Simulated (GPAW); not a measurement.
# SnS (Fm-3m) in GPAW: elastic constants with WC

Aim: the elastic constants of SnS with WC.

Everything below comes from runs of GPAW 26.7.0. Logs are shortened: lines on timing, memory, paths and dates and some standing lists are left out, and cuts for length are marked. The log counts tension as positive stress, the text compression.

## 1. Starting point

It takes space group Fm-3m (No. 225, cubic). Conventional cell: a = 5.800 Å, b = 5.800 Å, c = 5.800 Å, α = 90.00°, β = 90.00°, γ = 90.00°. Around Sn (site symmetry m-3m) lie 6 S at 2.90 Å. S (site symmetry m-3m) is surrounded by 6 Sn at 2.90 Å.

Measurements of this composition are mostly on another form, of space group No. 62.

## 2. Elastic constants, WC, 24.39 Å³/atom

Contents of run.py:

```python
import json
import numpy as np
import spglib
from ase import Atoms
from ase.constraints import FixSymmetry
from ase.filters import FrechetCellFilter
from ase.io import write
from ase.optimize import BFGS
from ase.stress import full_3x3_to_voigt_6_stress, voigt_6_to_full_3x3_strain, voigt_6_to_full_3x3_stress
from ase.units import GPa
from gpaw import GPAW, PW, setup_paths

setup_paths.insert(0, '.')

atoms = Atoms(['Sn', 'S'],
              cell=[[0.0, 2.9, 2.9],
                    [2.9, 0.0, 2.9],
                    [2.9, 2.9, 0.0]],
              scaled_positions=[[0.5, 0.5, 0.5],
                                [0.0, 0.0, 0.0]],
              pbc=True)

calc = GPAW(mode=PW(600),
            xc='WC',
            kpts={'size': (8, 8, 8), 'gamma': True},
            occupations={'name': 'methfessel-paxton', 'width': 0.1},
            nbands=19,
            convergence={'density': 1e-06, 'eigenstates': 1e-09},
            maxiter=60,
            txt='gpaw.txt')
atoms.calc = calc
atoms.set_constraint(FixSymmetry(atoms))
BFGS(FrechetCellFilter(atoms), trajectory='relax.traj', logfile='-').run(fmax=0.005, steps=40)
atoms.set_constraint()
energy = atoms.get_potential_energy()
forces = atoms.get_forces()
stress = atoms.get_stress()
calc.write('gs.gpw')
write('result.traj', atoms)
print('Cell:', atoms.cell.cellpar().round(4))
print(atoms.get_scaled_positions().round(5))

gpts = tuple(int(n) for n in calc.get_number_of_grid_points())
cell = atoms.cell[:].T
dataset = spglib.get_symmetry((atoms.cell[:], atoms.get_scaled_positions(), atoms.numbers), symprec=1e-4)
rotations = [cell @ w @ np.linalg.inv(cell) for w in dataset['rotations']]
strains, clamped, relaxed = [], [], []
for v in [0, 3]:
    for e in (-0.005, 0.005):
        voigt = np.zeros(6)
        voigt[v] = e
        F = voigt_6_to_full_3x3_strain(voigt)
        a = atoms.copy()
        a.set_cell(atoms.cell[:] @ F, scale_atoms=True)
        c = GPAW(mode=PW(600),
                 xc='WC',
                 kpts={'size': (8, 8, 8), 'gamma': True},
                 occupations={'name': 'methfessel-paxton', 'width': 0.1},
                 nbands=19,
                 convergence={'density': 1e-06, 'eigenstates': 1e-09},
                 maxiter=60,
                 gpts=gpts,
                 txt=f'strain-{v}{e:+.3f}.txt')
        a.calc = c
        s0 = s1 = a.get_stress() - stress
        BFGS(a, logfile=None).run(fmax=0.003, steps=25)
        s1 = a.get_stress() - stress
        print(v, e, 'clamped', (s0 / GPa).round(3), 'relaxed', (s1 / GPa).round(3), flush=True)
        for R in rotations:  # images under the point group
            eps = R @ (F - np.eye(3)) @ R.T
            strains.append(full_3x3_to_voigt_6_stress(eps) * [1, 1, 1, 2, 2, 2])
            for s, rows in ((s0, clamped), (s1, relaxed)):
                rows.append(full_3x3_to_voigt_6_stress(R @ voigt_6_to_full_3x3_stress(s) @ R.T))

C0, C = (np.linalg.lstsq(np.array(strains), np.array(s), rcond=None)[0].T / GPa for s in (clamped, relaxed))
print('Clamped-ion Cij (GPa):')
print(C0.round(1))
print('Relaxed-ion Cij (GPa):')
print(C.round(1))
json.dump({'clamped': C0.tolist(), 'relaxed': C.tolist()}, open('elastic.json', 'w'))
```

Potentials or basis: PAW data sets generated in the run's folder for this functional, pw.

Launch:

```sh
gpaw-setup -f WC S Sn
OMP_NUM_THREADS=1 python run.py
```

gpaw.txt:

```text
__  _  _
 | _ |_)|_||  |
 |__||  | ||/\| - 26.7.0

Input parameters:
  mode=PW(ecut=600.0),
  convergence={'density': 1e-06, 'eigenstates': 1e-09},
  kpts=MonkhorstPack(size=(8, 8, 8), gamma=True),
  maxiter=60,
  nbands=19,
  occupations=Occupations(name='methfessel-paxton', width=0.1),
  xc=XC(name='WC')

Diagonalizing LCAO Hamiltonian
Converting LCAO to pw mode

                Sn

       S

Atoms  # Å, Bohr magnetons
|   | symbol |        x |        y |        z |    initial magnetic moments |
|---|--------|----------|----------|----------|-----------------------------|
| 0 |     Sn | 2.900000 | 2.900000 | 2.900000 | ( 0.0000,  0.0000,  0.0000) |
| 1 |      S | 0.000000 | 0.000000 | 0.000000 | ( 0.0000,  0.0000,  0.0000) |

Unit cell  # Å
| periodic |        x |        y |        z |  lengths |    angles |
|----------|----------|----------|----------|----------|-----------|
|      yes | 0.000000 | 2.900000 | 2.900000 | 4.101219 | 60.000000 |
|      yes | 2.900000 | 0.000000 | 2.900000 | 4.101219 | 60.000000 |
|      yes | 2.900000 | 2.900000 | 0.000000 | 4.101219 | 60.000000 |

Number of symmetries: 48
Symmetry operations  # r_c * U_cc + t_c -> r_c
|    | kind |            matrix            |
|----|------|------------------------------|
|  0 |  σ   |  1, 0, 0,  1, 0,-1,  1,-1, 0 |
|  1 |  C2  |  1, 0, 0,  1,-1, 0,  1, 0,-1 |
|  2 |  E   |  1, 0, 0,  0, 1, 0,  0, 0, 1 |
|  3 |  σ   |  1, 0, 0,  0, 0, 1,  0, 1, 0 |
|  4 |  C4  |  1, 0,-1,  1, 0, 0,  1,-1, 0 |
|  5 |  S6  |  1, 0,-1,  1,-1, 0,  1, 0, 0 |
|  6 |  σ   |  1, 0,-1,  0, 1,-1,  0, 0,-1 |
|  7 |  C3  |  1, 0,-1,  0, 0,-1,  0, 1,-1 |
|  8 |  S6  |  1,-1, 0,  1, 0, 0,  1, 0,-1 |
[... 172 lines left out ...]
SCF iterations
|iter     | |      energy | eigst |  dens |
|---------|-|-------------|-------|-------|
|iter:   1| |   -9.886901 | -0.10 |       |
|iter:   2| |   -9.825187 | -2.21 | -1.26 |
|iter:   3| |   -9.628598 | -2.16 | -1.31 |
|iter:   4| |   -9.627608 | -4.17 | -1.90 |
|iter:   5| |   -9.627588c| -4.72 | -2.29 |
|iter:   6| |   -9.627592c| -6.14 | -3.36 |
|iter:   7| |   -9.627593c| -7.04 | -3.82 |
|iter:   8| |   -9.627593c| -8.52 | -4.85 |
|iter:   9| |   -9.627593c| -9.56c| -5.48 |
|iter:  10| |   -9.627593c| -9.89c| -6.13c|

Converged in 10 steps
Energy contributions relative to reference atoms: (reference = -178840.816047)

Energy contributions:
  Kinetic:           8.832140
  Coulomb:          -9.851817
  Zero:              0.091665
  External:          0.000000
  Xc:               -8.699581
  Entropy:          -0.000000
  Spinorbit:         0.000000
  ----------------------------
  Free energy:      -9.627593
  Extrapolated:     -9.627593
[... 27 lines left out ...]
Gap: 0.665 eV
Transition (v -> c):
  (s=0, k=28, n=9, [0.50, 0.50, 0.50]) -> (s=0, k=23, n=10, [0.50, 0.38, 0.38])
Direct/indirect transitions are different
Direct gap: 0.727 eV
Transition at: (s=0, k=28, n=9, [0.50, 0.50, 0.50])

Stress tensor  # eV/Ang^3
|         x |         y |         z |
|-----------|-----------|-----------|
|  0.011942 | -0.000000 | -0.000000 |
| -0.000000 |  0.011942 |  0.000000 |
| -0.000000 |  0.000000 |  0.011942 |

Forces  # eV/Ang
|        x |        y |       z |
|----------|----------|---------|
| -0.00000 |  0.00000 | 0.00000 |  # Sn   0
| -0.00000 | -0.00000 | 0.00000 |  # S    1

Interpolating wave functions to new cell

                Sn

       S

Atoms  # Å, Bohr magnetons
|   | symbol |        x |        y |        z |    initial magnetic moments |
|---|--------|----------|----------|----------|-----------------------------|
| 0 |     Sn | 2.893973 | 2.893973 | 2.893973 | ( 0.0000,  0.0000,  0.0000) |
| 1 |      S | 0.000000 | 0.000000 | 0.000000 | ( 0.0000,  0.0000,  0.0000) |

Unit cell  # Å
| periodic |         x |         y |        z |  lengths |    angles |
|----------|-----------|-----------|----------|----------|-----------|
|      yes | -0.000000 |  2.893973 | 2.893973 | 4.092696 | 60.000000 |
|      yes |  2.893973 | -0.000000 | 2.893973 | 4.092696 | 60.000000 |
|      yes |  2.893973 |  2.893973 | 0.000000 | 4.092696 | 60.000000 |

Number of symmetries: 48
Symmetry operations  # r_c * U_cc + t_c -> r_c
|    | kind |            matrix            |
[... 203 lines left out ...]
  Xc:               -8.795674
  Entropy:          -0.000000
  Spinorbit:         0.000000
  ----------------------------
  Free energy:      -9.630778
  Extrapolated:     -9.630778
[... 27 lines left out ...]
Gap: 0.671 eV
Transition (v -> c):
  (s=0, k=28, n=9, [0.50, 0.50, 0.50]) -> (s=0, k=23, n=10, [0.50, 0.38, 0.38])
Direct/indirect transitions are different
Direct gap: 0.758 eV
Transition at: (s=0, k=28, n=9, [0.50, 0.50, 0.50])

Stress tensor  # eV/Ang^3
|        x |        y |        z |
|----------|----------|----------|
| 0.009799 | 0.000000 | 0.000000 |
| 0.000000 | 0.009799 | 0.000000 |
| 0.000000 | 0.000000 | 0.009799 |

Forces  # eV/Ang
|       x |       y |        z |
|---------|---------|----------|
| 0.00000 | 0.00000 | -0.00000 |  # Sn   0
| 0.00000 | 0.00000 | -0.00000 |  # S    1

Interpolating wave functions to new cell

                Sn

       S

Atoms  # Å, Bohr magnetons
|   | symbol |        x |        y |        z |    initial magnetic moments |
|---|--------|----------|----------|----------|-----------------------------|
| 0 |     Sn | 2.867491 | 2.867491 | 2.867491 | ( 0.0000,  0.0000,  0.0000) |
| 1 |      S | 0.000000 | 0.000000 | 0.000000 | ( 0.0000,  0.0000,  0.0000) |

Unit cell  # Å
| periodic |         x |         y |         z |  lengths |    angles |
|----------|-----------|-----------|-----------|----------|-----------|
|      yes | -0.000000 |  2.867491 |  2.867491 | 4.055245 | 60.000000 |
|      yes |  2.867491 | -0.000000 |  2.867491 | 4.055245 | 60.000000 |
|      yes |  2.867491 |  2.867491 | -0.000000 | 4.055245 | 60.000000 |

Number of symmetries: 48
Symmetry operations  # r_c * U_cc + t_c -> r_c
|    | kind |            matrix            |
|----|------|------------------------------|
|  0 |  σ   |  1, 0, 0,  1, 0,-1,  1,-1, 0 |
|  1 |  C2  |  1, 0, 0,  1,-1, 0,  1, 0,-1 |
|  2 |  E   |  1, 0, 0,  0, 1, 0,  0, 0, 1 |
|  3 |  σ   |  1, 0, 0,  0, 0, 1,  0, 1, 0 |
|  4 |  C4  |  1, 0,-1,  1, 0, 0,  1,-1, 0 |
|  5 |  S6  |  1, 0,-1,  1,-1, 0,  1, 0, 0 |
|  6 |  σ   |  1, 0,-1,  0, 1,-1,  0, 0,-1 |
|  7 |  C3  |  1, 0,-1,  0, 0,-1,  0, 1,-1 |
|  8 |  S6  |  1,-1, 0,  1, 0, 0,  1, 0,-1 |
[... 172 lines left out ...]
SCF iterations
|iter     | |      energy | eigst |  dens |
|---------|-|-------------|-------|-------|
|iter:   1| |   -9.673239 | -1.26 |       |
|iter:   2| |   -9.666701 | -3.42 | -1.75 |
|iter:   3| |   -9.637004 | -3.21 | -1.80 |
|iter:   4| |   -9.636614 | -4.20 | -2.62 |
|iter:   5| |   -9.636686c| -4.84 | -2.99 |
|iter:   6| |   -9.636722c| -5.36 | -3.45 |
|iter:   7| |   -9.636722c| -7.04 | -4.32 |
|iter:   8| |   -9.636723c| -7.93 | -5.03 |
|iter:   9| |   -9.636722c| -9.58c| -5.50 |
|iter:  10| |   -9.636722c|-10.31c| -6.26c|

Converged in 10 steps
Energy contributions relative to reference atoms: (reference = -178840.816047)

Energy contributions:
  Kinetic:          10.994185
  Coulomb:         -11.489890
  Zero:              0.087577
  External:          0.000000
  Xc:               -9.228595
  Entropy:          -0.000000
  Spinorbit:         0.000000
  ----------------------------
  Free energy:      -9.636723
  Extrapolated:     -9.636722
[... 27 lines left out ...]
Gap: 0.700 eV
Transition (v -> c):
  (s=0, k=28, n=9, [0.50, 0.50, 0.50]) -> (s=0, k=23, n=10, [0.50, 0.38, 0.38])
Direct/indirect transitions are different
Direct gap: 0.831 eV
Transition at: (s=0, k=23, n=9, [0.50, 0.38, 0.38])

Stress tensor  # eV/Ang^3
|         x |         y |         z |
|-----------|-----------|-----------|
| -0.000371 |  0.000000 |  0.000000 |
|  0.000000 | -0.000371 |  0.000000 |
|  0.000000 |  0.000000 | -0.000371 |

Forces  # eV/Ang
|       x |        y |        z |
|---------|----------|----------|
| 0.00000 | -0.00000 | -0.00000 |  # Sn   0
| 0.00000 |  0.00000 |  0.00000 |  # S    1

Interpolating wave functions to new cell

                Sn

       S

Atoms  # Å, Bohr magnetons
|   | symbol |        x |        y |        z |    initial magnetic moments |
|---|--------|----------|----------|----------|-----------------------------|
| 0 |     Sn | 2.868427 | 2.868427 | 2.868427 | ( 0.0000,  0.0000,  0.0000) |
| 1 |      S | 0.000000 | 0.000000 | 0.000000 | ( 0.0000,  0.0000,  0.0000) |

Unit cell  # Å
| periodic |         x |         y |         z |  lengths |    angles |
|----------|-----------|-----------|-----------|----------|-----------|
|      yes | -0.000000 |  2.868427 |  2.868427 | 4.056568 | 60.000000 |
|      yes |  2.868427 | -0.000000 |  2.868427 | 4.056568 | 60.000000 |
|      yes |  2.868427 |  2.868427 | -0.000000 | 4.056568 | 60.000000 |

Number of symmetries: 48
Symmetry operations  # r_c * U_cc + t_c -> r_c
|    | kind |            matrix            |
|----|------|------------------------------|
|  0 |  σ   |  1, 0, 0,  1, 0,-1,  1,-1, 0 |
|  1 |  C2  |  1, 0, 0,  1,-1, 0,  1, 0,-1 |
|  2 |  E   |  1, 0, 0,  0, 1, 0,  0, 0, 1 |
|  3 |  σ   |  1, 0, 0,  0, 0, 1,  0, 1, 0 |
|  4 |  C4  |  1, 0,-1,  1, 0, 0,  1,-1, 0 |
|  5 |  S6  |  1, 0,-1,  1,-1, 0,  1, 0, 0 |
|  6 |  σ   |  1, 0,-1,  0, 1,-1,  0, 0,-1 |
|  7 |  C3  |  1, 0,-1,  0, 0,-1,  0, 1,-1 |
|  8 |  S6  |  1,-1, 0,  1, 0, 0,  1, 0,-1 |
[... 172 lines left out ...]
SCF iterations
|iter     | |      energy | eigst |  dens |
|---------|-|-------------|-------|-------|
|iter:   1| |   -9.636780 | -4.09 |       |
|iter:   2| |   -9.636772 | -6.33 | -3.20 |
|iter:   3| |   -9.636735c| -6.12 | -3.25 |
|iter:   4| |   -9.636735c| -7.09 | -4.06 |
|iter:   5| |   -9.636735c| -7.75 | -4.43 |
|iter:   6| |   -9.636735c| -8.25 | -4.89 |
|iter:   7| |   -9.636735c| -9.13c| -5.77 |
|iter:   8| |   -9.636735c| -9.71c| -6.45c|

Converged in 8 steps
Energy contributions relative to reference atoms: (reference = -178840.816047)

Energy contributions:
  Kinetic:          10.929302
  Coulomb:         -11.440661
  Zero:              0.087608
  External:          0.000000
  Xc:               -9.212983
  Entropy:          -0.000000
  Spinorbit:         0.000000
  ----------------------------
  Free energy:      -9.636735
  Extrapolated:     -9.636735
[... 27 lines left out ...]
Gap: 0.699 eV
Transition (v -> c):
  (s=0, k=28, n=9, [0.50, 0.50, 0.50]) -> (s=0, k=23, n=10, [0.50, 0.38, 0.38])
Direct/indirect transitions are different
Direct gap: 0.832 eV
Transition at: (s=0, k=23, n=9, [0.50, 0.38, 0.38])

Stress tensor  # eV/Ang^3
|        x |        y |        z |
|----------|----------|----------|
| 0.000011 | 0.000000 | 0.000000 |
| 0.000000 | 0.000011 | 0.000000 |
| 0.000000 | 0.000000 | 0.000011 |

Forces  # eV/Ang
|       x |        y |        z |
|---------|----------|----------|
| 0.00000 |  0.00000 |  0.00000 |  # Sn   0
| 0.00000 | -0.00000 | -0.00000 |  # S    1

# Writing to gs.gpw (mode='')
```

Run time: 4.2 min. Hardware: 1 thread of Arm Neoverse V1, shared host; peak memory 0.38 GiB.

What came out:

* Free energy: -9.6367 eV
* Relaxed volume: 23.60 Å³/atom
* Relaxed cell: a = 4.057 Å, b = 4.057 Å, c = 4.057 Å, α = 60.00°, β = 60.00°, γ = 60.00°
* Space group after relaxing (to 0.05 Å): Fm-3m (No. 225)
* Pressure after relaxing: 0.0 GPa
* Band gap on the k mesh: 0.70 eV, indirect (least direct gap 0.83 eV)
* Elastic constants C11, C12, C44: 156, 15, 20 GPa
* Voigt bulk modulus: 62 GPa
* Bulk modulus (Hill): 62 GPa
* Shear modulus (Hill): 34 GPa
* Young's modulus: 86 GPa
* Poisson's ratio (from the elastic constants): 0.27

Caveat: the density grid can change from cell to cell, which puts small steps into energies and stress; spin-orbit coupling is left out, which moves the levels of the heavy elements.
